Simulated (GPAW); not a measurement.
# TiO2 (P4_2/mnm) in GPAW: a series of runs

The runs below take TiO2 through single point, with PBE.

Everything below comes from runs of GPAW 26.7.0. Logs are shortened: lines on timing, memory, paths and dates and some standing lists are left out, and cuts for length are marked. The log counts tension as positive stress, the text compression.

### 1 The structure

Symmetry: P4_2/mnm, No. 136, tetragonal system. Conventional cell: a = 4.600 Å, b = 4.600 Å, c = 2.959 Å, α = 90.00°, β = 90.00°, γ = 90.00°. Ti (site symmetry mmm) has 6 O at 1.95 to 1.98 Å as nearest neighbours. O (site symmetry m2m) has 3 Ti at 1.95 to 1.98 Å as nearest neighbours.

The cell is a database's computed one.

### 2 Single point, PBE

The input, run.py:

```python
from ase.dft.bandgap import bandgap
from ase.io import read, write
from ase.units import GPa
from gpaw import GPAW, PW

atoms = read('TiO2.cif')

calc = GPAW(mode=PW(900),
            xc='PBE',
            kpts={'size': (4, 4, 6), 'gamma': True},
            occupations={'name': 'fermi-dirac', 'width': 0.05},
            nbands=43,
            convergence={'density': 1e-05, 'energy': 1e-05},
            maxiter=75,
            txt='gpaw.txt')
atoms.calc = calc
energy = atoms.get_potential_energy()
forces = atoms.get_forces()
stress = atoms.get_stress()
calc.write('gs.gpw')
write('result.traj', atoms)
print(f'Energy: {energy:.6f} eV')
print('Forces (eV/A):')
print(forces.round(4))
print('Stress (GPa):', (stress / GPa).round(3))
print('Fermi level:', round(calc.get_fermi_level(), 4), 'eV')
print(f'Gap: {bandgap(calc)[0]:.4f} eV, direct: {bandgap(calc, direct=True)[0]:.4f} eV')
```

The input, TiO2.cif:

```cif
data_TiO2
_cell_length_a 4.59983732
_cell_length_b 4.59983732
_cell_length_c 2.95921356
_cell_angle_alpha 90.00000000
_cell_angle_beta 90.00000000
_cell_angle_gamma 90.00000000
_space_group_name_H-M_alt 'P4_2/mnm'
_space_group_name_Hall '-P 4n 2n'
_space_group_IT_number 136
loop_
_space_group_symop_operation_xyz
'x,y,z'
'-x,-y,-z'
'-y+1/2,x+1/2,z+1/2'
'y+1/2,-x+1/2,-z+1/2'
'-x,-y,z'
'x,y,-z'
'y+1/2,-x+1/2,z+1/2'
'-y+1/2,x+1/2,-z+1/2'
'x+1/2,-y+1/2,-z+1/2'
'-x+1/2,y+1/2,z+1/2'
'-y,-x,-z'
'y,x,z'
'-x+1/2,y+1/2,-z+1/2'
'x+1/2,-y+1/2,z+1/2'
'y,x,-z'
'-y,-x,z'
loop_
_atom_site_label
_atom_site_type_symbol
_atom_site_symmetry_multiplicity
_atom_site_Wyckoff_symbol
_atom_site_fract_x
_atom_site_fract_y
_atom_site_fract_z
_atom_site_occupancy
Ti1 Ti 2 b 0.0000000000 0.0000000000 0.5000000000 1
O1 O 4 g 0.3043213200 0.3043213200 0.5000000000 1
```

Potentials or basis: GPAW PAW data sets (gpaw-data 1.2.1), pw.

The run is started by

```bash
$ OMP_NUM_THREADS=1 python run.py
```

gpaw.txt:

```text
__  _  _
 | _ |_)|_||  |
 |__||  | ||/\| - 26.7.0

Input parameters:
  mode=PW(ecut=900.0000000000001),
  convergence={'density': 1e-05, 'energy': 1e-05},
  kpts=MonkhorstPack(size=(4, 4, 6), gamma=True),
  maxiter=75,
  nbands=43,
  occupations=Occupations(name='fermi-dirac', width=0.05),
  xc=XC(name='PBE')

Diagonalizing LCAO Hamiltonian
Converting LCAO to pw mode
    .----------.
   /|          |
  / |          |
 *  |      O   |
 |  .O---------.
 Ti/  O Ti    /
 |/       O  /
 *----------*

Atoms  # Å, Bohr magnetons
|   | symbol |        x |        y |        z |    initial magnetic moments |
|---|--------|----------|----------|----------|-----------------------------|
| 0 |     Ti | 0.000000 | 0.000000 | 1.479607 | ( 0.0000,  0.0000,  0.0000) |
| 1 |     Ti | 2.299919 | 2.299919 | 0.000000 | ( 0.0000,  0.0000,  0.0000) |
| 2 |      O | 1.399829 | 1.399829 | 1.479607 | ( 0.0000,  0.0000,  0.0000) |
| 3 |      O | 3.200009 | 3.200009 | 1.479607 | ( 0.0000,  0.0000,  0.0000) |
| 4 |      O | 0.900090 | 3.699747 | 0.000000 | ( 0.0000,  0.0000,  0.0000) |
| 5 |      O | 3.699747 | 0.900090 | 0.000000 | ( 0.0000,  0.0000,  0.0000) |

Unit cell  # Å
| periodic |        x |        y |        z |  lengths |    angles |
|----------|----------|----------|----------|----------|-----------|
|      yes | 4.599837 | 0.000000 | 0.000000 | 4.599837 | 90.000000 |
|      yes | 0.000000 | 4.599837 | 0.000000 | 4.599837 | 90.000000 |
|      yes | 0.000000 | 0.000000 | 2.959214 | 2.959214 | 90.000000 |

Number of symmetries: 8
Symmetry operations  # r_c * U_cc + t_c -> r_c
|   | kind |            matrix            |
|---|------|------------------------------|
| 0 |  E   |  1, 0, 0,  0, 1, 0,  0, 0, 1 |
| 1 |  σ   |  1, 0, 0,  0, 1, 0,  0, 0,-1 |
| 2 |  σ   |  0, 1, 0,  1, 0, 0,  0, 0, 1 |
| 3 |  C2  |  0, 1, 0,  1, 0, 0,  0, 0,-1 |
| 4 |  σ   |  0,-1, 0, -1, 0, 0,  0, 0, 1 |
| 5 |  C2  |  0,-1, 0, -1, 0, 0,  0, 0,-1 |
| 6 |  C2  | -1, 0, 0,  0,-1, 0,  0, 0, 1 |
| 7 |  i   | -1, 0, 0,  0,-1, 0,  0, 0,-1 |

BZ-sampling:
  Number of BZ points: 96
  Number of IBZ points: 28

  Monkhorst-Pack size: [4, 4, 6]
  Monkhorst-Pack shift: [0.125, 0.125, 0.08333333333333333]

K-points  # in reciprocal-cell coordinates
|     |                                coordinates |     weight |
|-----|--------------------------------------------|------------|
|   0 | (  0.00000000,   0.00000000,   0.00000000) | 0.01041667 |
|   1 | (  0.00000000,   0.00000000,   0.16666667) | 0.02083333 |
|   2 | (  0.00000000,   0.00000000,   0.33333333) | 0.02083333 |
|   3 | (  0.00000000,   0.00000000,   0.50000000) | 0.01041667 |
|   4 | (  0.25000000,  -0.25000000,   0.00000000) | 0.02083333 |
|   5 | (  0.25000000,  -0.25000000,   0.16666667) | 0.04166667 |
|   6 | (  0.25000000,  -0.25000000,   0.33333333) | 0.04166667 |
|   7 | (  0.25000000,  -0.25000000,   0.50000000) | 0.02083333 |
|   8 | (  0.25000000,   0.00000000,   0.00000000) | 0.04166667 |
|   9 | (  0.25000000,   0.00000000,   0.16666667) | 0.08333333 |
| ... |                                            |            |
|  27 | (  0.50000000,   0.50000000,   0.50000000) | 0.01041667 |

Plane wave coefficients: 3860
Cutoff: 900.0000000000001 eV

Spin-components: 1 (collinear spins)
Bands:           43
Projectors:      32
Spin-degeneracy: 2
Datatype:        complex128

Parallelization:
  kpt:    1
  domain: 1
  band:   1

Density:
  Valence electrons: 48.0
  Components: 1
  Grid points: [32 32 21]
  Charge: 0.0  # |e|

Potential:
  Grid points: [32 32 21]

species:
  Ti:
    name:    Titanium
    Z:       22.0
    valence: 12
    core:    10
    charge:  0.0  # [|e|]
    compensation charges:
      type: gauss
      rc: 0.38  # [Å]
      lmax: 2
    cutoffs:
      filter: 2.23  # [Å]
      core: 1.02  # [Å]
    projectors
    | kind |    occ | energy [eV] | rcut [Å] |
    |------|--------|-------------|----------|
    |   3s |  2.000 |     -62.623 |    1.270 |
    |   4s |  2.000 |      -4.466 |    1.270 |
    |   3p |  6.000 |     -38.862 |    1.058 |
    |   4p |  0.000 |      -1.466 |    1.058 |
    |   3d |  2.000 |      -4.258 |    1.058 |
    |    d |        |      22.953 |    1.058 |

    Using partial waves for Ti as LCAO basis

  O:
    name:    Oxygen
    Z:       8.0
    valence: 6
    core:    2
    charge:  0.0  # [|e|]
    compensation charges:
      type: gauss
      rc: 0.21  # [Å]
      lmax: 2
    cutoffs:
      filter: 1.17  # [Å]
      core: 0.83  # [Å]
    projectors
    | kind |    occ | energy [eV] | rcut [Å] |
    |------|--------|-------------|----------|
    |   2s |  2.000 |     -23.961 |    0.688 |
    |   2p |  4.000 |      -9.029 |    0.598 |
    |    s |        |       3.251 |    0.688 |
    |    p |        |      18.182 |    0.598 |
    |    d |        |       0.000 |    0.619 |

    Using partial waves for O as LCAO basis

Reference energy: -54611.437768  # eV

eigensolver:
  PPCG
  Converge bands: occupied
  niter=2

density mixing:
  MSR1-Mixer
  Pratt-step length: 0.05
  Maximum mixing coefficient: 0.75
  Old densities: 10
  SVD Regularization: 0.005
  Good broyden scale: 1.0
  Trust region scale: 1.0
  Backstep threshold: 4.0
  History deletion threshold: 6.0
  Fourier metric: weight=20.0, sigma=0.015

occupation numbers:
  Fermi-Dirac:
    width: 0.0500  # eV

poisson solver:
  ecut: 7200.000000000001  # eV

xc functional:
  name: PBE with 2 nearest neighbor stencil

convergence criteria:
- Maximum integral of absolute [dens]ity change: 1e-05 electrons / valence electron
- Maximum [total energy] change in last 3 cyles: 1e-05 eV / valence electron
- Maximum integral of absolute [eigenst]ate change: 4e-08 eV^2 / valence electron
maximum number of iterations: 75

SCF iterations
|iter     | |      energy | eigst |  dens |
|---------|-|-------------|-------|-------|
|iter:   1| |  -61.505113 | +0.12 |       |
|iter:   2| |  -58.464056 | -1.78 | -0.78 |
|iter:   3| |  -52.897600 | -0.60 | -0.85 |
|iter:   4| |  -52.307625 | -1.74 | -1.28 |
|iter:   5| |  -52.267475 | -2.51 | -1.56 |
|iter:   6| |  -52.258988 | -3.47 | -1.96 |
|iter:   7| |  -52.258828 | -4.62 | -2.88 |
|iter:   8| |  -52.258855c| -5.64 | -3.41 |
|iter:   9| |  -52.258846c| -6.57 | -3.72 |
|iter:  10| |  -52.258847c| -7.26 | -4.09 |
|iter:  11| |  -52.258846c| -7.98c| -4.53 |
|iter:  12| |  -52.258846c| -8.25c| -4.91 |
|iter:  13| |  -52.258846c| -8.52c| -5.29c|

Converged in 13 steps
Energy contributions relative to reference atoms: (reference = -54611.437768)

Energy contributions:
  Kinetic:          60.427967
  Coulomb:         -70.117199
  Zero:              1.292873
  External:          0.000000
  Xc:              -43.862488
  Entropy:          -0.000000
  Spinorbit:         0.000000
  ----------------------------
  Free energy:     -52.258846
  Extrapolated:    -52.258846

dipole moment: (-14.836000, -14.836000, -26.138394)  # |e|*Ang

Fermi level: 6.512
Eigenvalues  # (at kpt = [0.000, 0.000, 0.000])
| band index |      eig [eV] | occ [0-2] |
|------------|---------------|-----------|
|          0 |       -51.264 |     2.000 |
|        ... |               |           |
|         16 |         1.815 |     2.000 |
|         17 |         3.058 |     2.000 |
|         18 |         3.058 |     2.000 |
|         19 |         3.629 |     2.000 |
|         20 |         4.905 |     2.000 |
|         21 |         5.158 |     2.000 |
[... 8 lines left out ...]
|         30 |        10.184 |     0.000 |
|         31 |        12.201 |     0.000 |
|        ... |               |           |
|         42 |        25.041 |     0.000 |

Gap: 1.873 eV
Transition (v -> c):
  (s=0, k=0, n=23, [0.00, 0.00, 0.00]) -> (s=0, k=0, n=24, [0.00, 0.00, 0.00])
No difference between direct/indirect transitions

Forces  # eV/Ang
|        x |        y |       z |
|----------|----------|---------|
|  0.00000 | -0.00000 | 0.00000 |  # Ti   0
|  0.00000 |  0.00000 | 0.00000 |  # Ti   1
| -0.02024 | -0.02024 | 0.00000 |  # O    2
|  0.02024 |  0.02024 | 0.00000 |  # O    3
|  0.02022 | -0.02022 | 0.00000 |  # O    4
| -0.02022 |  0.02022 | 0.00000 |  # O    5

Stress tensor  # eV/Ang^3
|         x |         y |         z |
|-----------|-----------|-----------|
| -0.035594 | -0.000000 |  0.000000 |
| -0.000000 | -0.035594 |  0.000000 |
|  0.000000 |  0.000000 | -0.034106 |

# Writing to gs.gpw (mode='')
```

Run time: 31 s. Hardware: 1 thread of AMD EPYC 9R45 (Zen 5), shared host; peak memory 0.28 GiB.

What came out:

```yaml
Free_energy: -52.2588 eV
Pressure: 5.6 GPa
Largest_force: 0.029 eV/Å
Band_gap_on_the_k_mesh: 1.87 eV, direct
```

Forces in eV/Å, atoms in the order of the input:
```
Ti   0.000  0.000  0.000
Ti   0.000  0.000  0.000
O   -0.020 -0.020  0.000
O    0.020  0.020  0.000
O    0.020 -0.020  0.000
O   -0.020  0.020  0.000
```

Caveat: the k mesh is coarse. A k mesh can miss the band edges.

### 3 Single point, PBE

run.py: that of step 2 with these lines changed.

```diff
@@ -7,3 +7,3 @@
 
-calc = GPAW(mode=PW(900),
+calc = GPAW(mode=PW(400),
             xc='PBE',
@@ -13,3 +13,3 @@
             convergence={'density': 1e-05, 'energy': 1e-05},
-            maxiter=75,
+            maxiter=50,
             txt='gpaw.txt')
```

TiO2.cif is that of step 2.

Potentials or basis: GPAW PAW data sets (gpaw-data 1.2.1), pw.

The run is started by

```bash
$ OMP_NUM_THREADS=1 python run.py
```

gpaw.txt:

```text
__  _  _
 | _ |_)|_||  |
 |__||  | ||/\| - 26.7.0

Input parameters:
  mode=PW(ecut=400.0),
  convergence={'density': 1e-05, 'energy': 1e-05},
  kpts=MonkhorstPack(size=(4, 4, 6), gamma=True),
  maxiter=50,
  nbands=43,
  occupations=Occupations(name='fermi-dirac', width=0.05),
  xc=XC(name='PBE')

Diagonalizing LCAO Hamiltonian
Converting LCAO to pw mode
    .----------.
   /|          |
  / |          |
 *  |      O   |
 |  .O---------.
 Ti/  O Ti    /
 |/       O  /
 *----------*

Atoms  # Å, Bohr magnetons
|   | symbol |        x |        y |        z |    initial magnetic moments |
|---|--------|----------|----------|----------|-----------------------------|
| 0 |     Ti | 0.000000 | 0.000000 | 1.479607 | ( 0.0000,  0.0000,  0.0000) |
| 1 |     Ti | 2.299919 | 2.299919 | 0.000000 | ( 0.0000,  0.0000,  0.0000) |
| 2 |      O | 1.399829 | 1.399829 | 1.479607 | ( 0.0000,  0.0000,  0.0000) |
| 3 |      O | 3.200009 | 3.200009 | 1.479607 | ( 0.0000,  0.0000,  0.0000) |
| 4 |      O | 0.900090 | 3.699747 | 0.000000 | ( 0.0000,  0.0000,  0.0000) |
[... 180 lines left out ...]
  Spinorbit:         0.000000
  ----------------------------
  Free energy:     -44.660387
  Extrapolated:    -44.660387

dipole moment: (-14.847610, -14.847610, -26.305836)  # |e|*Ang

Fermi level: 6.546
Eigenvalues  # (at kpt = [0.000, 0.000, 0.000])
| band index |      eig [eV] | occ [0-2] |
|------------|---------------|-----------|
|          0 |       -51.215 |     2.000 |
|        ... |               |           |
|         16 |         1.885 |     2.000 |
|         17 |         3.128 |     2.000 |
|         18 |         3.128 |     2.000 |
|         19 |         3.723 |     2.000 |
|         20 |         4.911 |     2.000 |
|         21 |         5.141 |     2.000 |
[... 8 lines left out ...]
|         30 |        10.292 |     0.000 |
|         31 |        12.271 |     0.000 |
|        ... |               |           |
|         42 |        25.170 |     0.000 |

Gap: 1.896 eV
Transition (v -> c):
  (s=0, k=0, n=23, [0.00, 0.00, 0.00]) -> (s=0, k=0, n=24, [0.00, 0.00, 0.00])
No difference between direct/indirect transitions

Forces  # eV/Ang
|        x |        y |       z |
|----------|----------|---------|
|  0.00000 |  0.00000 | 0.00000 |  # Ti   0
|  0.00000 |  0.00000 | 0.00000 |  # Ti   1
| -0.02636 | -0.02636 | 0.00000 |  # O    2
|  0.02636 |  0.02636 | 0.00000 |  # O    3
|  0.02632 | -0.02632 | 0.00000 |  # O    4
| -0.02632 |  0.02632 | 0.00000 |  # O    5

Stress tensor  # eV/Ang^3
|        x |        y |        z |
|----------|----------|----------|
| 0.409299 | 0.000000 | 0.000000 |
| 0.000000 | 0.409299 | 0.000000 |
| 0.000000 | 0.000000 | 0.406679 |

# Writing to gs.gpw (mode='')
```

Run time: 13 s. Hardware: 1 thread of AMD EPYC 9R45 (Zen 5), shared host; peak memory 0.18 GiB.

The run converged, but some of its settings lie outside the range that counts as converged, so its numbers aren't taken as properties of the crystal.

Results:

* Free energy: -44.6604 eV
* Pressure: -65.4 GPa
* Largest force: 0.037 eV/Å
* Band gap on the k mesh: 1.90 eV, direct

Caveat: the k mesh is coarse; the cutoff is short for stress and forces, so pressures can be off by a GPa or more; the pressure on the cell as given is tens of GPa.
